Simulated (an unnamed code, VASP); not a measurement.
# GaP: VASP beside the unnamed code

Contents of INCAR:

```
  ALGO = Fast
  EDIFF = 1E-7
  ENCUT = 520
  GGA = PE
  ISIF = 2
  ISMEAR = 0
  LASPH = T
  LCHARG = T
  LELF = T
  LREAL = F
  LVHAR = T
  LWAVE = F
  NELM = 80
  PREC = Accurate
  SIGMA = 0.012
```

KPOINTS

```
k-points
0
Gamma
  8 8 4
```

File POSCAR:

```
GaP
1.0
    3.8417188846      0.0000000000      0.0000000000
   -1.9208594423      3.3270261483      0.0000000000
    0.0000000000      0.0000000000      6.3329327300
Ga P
2 2
Direct
    0.3333333333      0.6666666667      0.0000544900
    0.6666666667      0.3333333333      0.5000544900
    0.3333333333      0.6666666667      0.3739455100
    0.6666666667      0.3333333333      0.8739455100
```

File input.yaml:

```yaml
crystal:
  lattice:
    - [3.8417188846, 0.0, 0.0]
    - [-1.9208594423, 3.3270261483, 0.0]
    - [0.0, 0.0, 6.33293273]
  atoms:
    - { symbol: Ga, position: [0.3333333333, 0.6666666667, 5.449e-05] }
    - { symbol: Ga, position: [0.6666666667, 0.3333333333, 0.50005449] }
    - { symbol: P, position: [0.3333333333, 0.6666666667, 0.37394551] }
    - { symbol: P, position: [0.6666666667, 0.3333333333, 0.87394551] }
hamiltonian:
  xc: pbe
  pseudopotentials: { kind: paw }
kpoints:
  mp_grid: { grid: [8, 8, 4] }
scf:
  occupations: { method: gaussian, width: 0.012 }
output:
  forces: true
  stress: true
  eigenvalues: true
  write_density: true
  write_potential: true
  elf: true
  volumetric_format: npy
```

Measurements of this composition are mostly on another form, of space group No. 216.

Alike in both runs: task single point; functional PBE; k mesh 8 × 8 × 4; occupations gaussian, width 0.012 eV; no spin polarisation.

|  | VASP | unnamed code |
| --- | --- | --- |
| version | VASP 6.6.1 | unnamed code |
| potentials or method | VASP PAW PBE potentials, release 64 (Ga_d, P) | unnamed-code PAW |
| plane-wave cutoff (eV) | 520 | 420 |
| valence electrons in the cell | 36 | 36 |

|  | VASP | unnamed code | unnamed code less VASP |
| --- | --- | --- | --- |
| gap on the k mesh at the Fermi level (eV) | 1.37 | 1.37 | +0.002 |
| least direct gap on the mesh (eV) | 1.37 | 1.37 | +0.002 |
| pressure (GPa) | 2.5 | 2.5 | +0.01 |

A k mesh can miss the band edges.

How long it took:

- unnamed code: 3.4 s of wall time on 2 threads of an Intel Xeon at 2.7 GHz, started by `dft run input.yaml --threads 2 --pin off --max-ram 5632MiB --backend cpu --events-out ev --progress --plain --runs-dir out`.

Each time is that of a single run on a host shared with other jobs, which can slow it. A time includes anything else that the run computed. The unnamed code was a development build. These times show the scale of the cost.
